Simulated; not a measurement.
## Structure relaxation of SrGaSnH

Level of theory: DFT PBE, scalar-relativistic, plane waves, PAW. Cutoff 420 eV, Γ-centred k mesh, Gaussian smearing, no spin polarisation in the final step.

A relaxed cell is given with its space group left out.

```xyz
4
Lattice="4.4855 0.0000 0.0000 -2.2428 3.8846 0.0000 0.0000 0.0000 5.1825" Properties=species:S:1:pos:R:3 pbc="T T T"
Sr    0.0000    0.0000    5.1790
Ga    2.2428    1.2949    3.1109
Sn    0.0000    2.5897    2.3436
H     2.2428    1.2949    4.8587
```

Formation energies are uncorrected and refer to the elements' standard structures at the same level (H₂ as a molecule).

(1) What space group does it have?

(2) How far does it lie from the elements in energy?

(3) Is it a metal?

Results:

(1) P3m1 (No. 156). Conventional cell: a = 4.486 Å, c = 5.183 Å. Around Sr lie 3 H at 2.61 Å; Ga has 1 H at 1.75 Å; around Sn lie 3 Ga at 2.70 Å; H is coordinated by 1 Ga at 1.75 Å.

(2) -0.454 eV/atom.

(3) No, the gap on the 12×12×8 mesh is 0.39 eV.

The final run used a 12×12×8 mesh on its 4-atom cell and 0.02 eV smearing.

Cost: 2 runs of about 3.7 core-minutes in all, on Arm Neoverse V1 (shared hosts).